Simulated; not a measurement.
Property card for NbB2

These are results of DFT PBE, scalar-relativistic, plane waves, PAW, not measurements.

Cutoff 420 eV; k points 15×15×12 on the computed 3-atom cell (Γ-centred); Gaussian smearing, width 0.10 eV; no spin polarisation.

The structure is relaxed at this level of theory with its symmetry kept. Whether it is the stable form of this composition wasn't checked.

```yaml
crystal:
  lattice:
    - [3.10823, 0.00000, 0.00000]
    - [-1.55411, 2.69180, 0.00000]
    - [0.00000, 0.00000, 3.32854]
  atoms:
    - { symbol: Nb, position: [0.00000, 0.00000, 0.00000] }
    - { symbol: B, position: [0.33333, 0.66667, 0.50000] }
    - { symbol: B, position: [0.66667, 0.33333, 0.50000] }
```

```
Space group                                                       : P6/mmm (No. 191)
Volume per atom                                                   : 9.28 Å³
Formation energy from the elements' standard states (uncorrected) : -0.731 eV/atom
Kohn–Sham band gap                                                : none (metal)
Density of states at the Fermi level                              : 1.06 states/eV per cell
Löwdin character within 0.5 eV of the Fermi level                 : Nb 4d 73 %, B 2p 23 %
Bulk modulus                                                      : 286 GPa
Its pressure derivative                                           : 4.0
Bader charges (e)                                                 : Nb (1 in the cell) 1.33, B (2 in the cell) -0.67
```

Cost: 9 runs of about 1.6 core-minutes in all, on Intel Xeon 6975P-C (Granite Rapids) (shared hosts).